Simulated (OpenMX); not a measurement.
CrN in OpenMX: convergence with VNA

Crystal: CrN.

```
CELL_PARAMETERS angstrom
1.50458 0.86867 2.28013
-1.50458 0.86867 2.28013
0.00000 -1.73733 2.28013
ATOMIC_POSITIONS crystal
Cr 0.01478 0.92430 0.00278
N 0.48267 0.53223 0.52451
```

The cell comes from a database or a generator and needn't be the stable form of this composition.

The cell isn't the ideal one: atoms moved at random, drawn with an rms of 0.15 Å.

* Program: OpenMX 3.8.5
* Task: convergence study
* Functional: LDA
* Potentials or basis: OpenMX 2013 LDA set, Cr6.0-s2p2d1, N6.0-s2p2, grid cutoff 400 Ry
* k mesh: 9 × 9 × 9
* Occupations: fermi-dirac, width 0.05 eV
* Spin: collinear spin, ferromagnetic start
* Starting moments: [3.0, 0.0] μB

These are the settings of the first run; the series varies VNA, with any setting tied to it.

Hardware: 1 thread of Arm Neoverse V2, with other jobs on the host.

Task: The values tried are 1 3, 2 4, 3 6, 4 8, 5 10, 6 12, 6 16, loosest first. From which on does the largest force stay within 0.005 eV/Å of the tightest run that finished?

Result: From 6 12 on.

| VNA | energy less the tightest run, at zero smearing (meV/atom) | pressure (GPa) | largest force (eV/Å) | largest site moment (μB) | SCF cycles | CPU time (s) | peak memory (GiB) |
| --- | --- | --- | --- | --- | --- | --- | --- |
| 1 3 | 210.46 | -6.88 | 2.075 | 1.59 | 32 | 65 | 0.35 |
| 2 4 | 78.99 | -7.53 | 1.900 | 1.70 | 33 | 66 | 0.36 |
| 3 6 | 19.32 | -9.74 | 1.973 | 1.67 | 34 | 70 | 0.36 |
| 4 8 | -2.68 | -11.74 | 1.879 | 1.57 | 33 | 69 | 0.37 |
| 5 10 | -8.49 | -11.65 | 1.870 | 1.60 | 34 | 71 | 0.4 |
| 6 12 | 0.74 | -11.02 | 1.825 | 1.62 | 34 | 73 | 0.4 |
| 6 16 | 0.00 | -10.98 | 1.824 | 1.62 | 34 | 76 | 0.44 |

Against the tightest run, the energy stays within 1 meV/atom from 6 12 on; the pressure stays within 0.1 GPa from 6 12 on; the largest site moment stays within 0.02 μB from 5 10 on. The tightest run that finished is the yardstick and may itself not be fully converged.

Caveat, for the tightest run too: the transition metal has a single d function, too few for pressures, volumes and moments; the basis of atomic orbitals isn't converged, which shifts pressures, moduli and gaps; a cell with one magnetic atom can't hold antiferromagnetic order, which such compounds often take.
